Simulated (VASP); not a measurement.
Wanted: the native input for a VASP 6.6.1 run.

- Task: single point
- Functional: PBEsol
- Potentials or basis: VASP PAW PBE potentials, release 64 (Al, O)
- Cutoff: 520 eV
- k mesh: 4 × 4 × 4
- Occupations: gaussian, width 0.01 eV
- Spin: no spin polarisation
- Dipole correction: no
- Further INCAR settings: ALGO = Fast; EDIFF = 1e-06; NBANDS = 35

The structure of Al2O3 lies in POSCAR:

```
Al2O3
1.0
    2.3988000000      1.3849480000      4.4627090000
   -2.3988000000      1.3849480000      4.4627090000
    0.0000000000     -2.7698960000      4.4627090000
Al O
4 6
Direct
    0.0000000000      0.0000000000      0.0000000000
    0.5000000000      0.5000000000      0.5000000000
    0.6931980000      0.6931980000      0.6931980000
    0.3068020000      0.3068020000      0.3068020000
    0.3960380000      0.1079730000      0.7203610000
    0.8920270000      0.2796390000      0.6039620000
    0.2796390000      0.6039620000      0.8920270000
    0.7203610000      0.3960380000      0.1079730000
    0.1079730000      0.7203610000      0.3960380000
    0.6039620000      0.8920270000      0.2796390000
```

Measurements of this composition are mostly on another form, of space group No. 167.

The input as run:

INCAR

```
SYSTEM = Al2O3
PREC = Accurate
ENCUT = 520
EDIFF = 1E-6
ISMEAR = 0
SIGMA = 0.01
LREAL = .FALSE.
LASPH = .TRUE.
NELM = 100
ALGO = Fast
ISIF = 2
LWAVE = .FALSE.
LCHARG = .FALSE.
GGA = PS
NBANDS = 35
```

KPOINTS

```
regular mesh
0
G
  4 4 4
  0 0 0
```

Potentials or basis: VASP PAW PBE potentials, release 64 (Al, O).

The run is started by

```bash
$ cat potpaw_PBE.64/Al/POTCAR potpaw_PBE.64/O/POTCAR > POTCAR
$ mpirun -np 1 vasp_std > vasp.out
```

Results of the run:

```yaml
Pressure: 2.9 GPa
Largest_force: 0.157 eV/Å
Band_gap_on_the_k_mesh: 5.98 eV, indirect (least direct gap 5.99 eV)
```

Caveat: the PAW data sets were made with another functional, which shifts forces and pressure a little.

Run time: 35 s on 1 thread of AMD EPYC 9R45 96-Core Processor (Zen 5), on a shared host, peak memory 0.21 GiB.
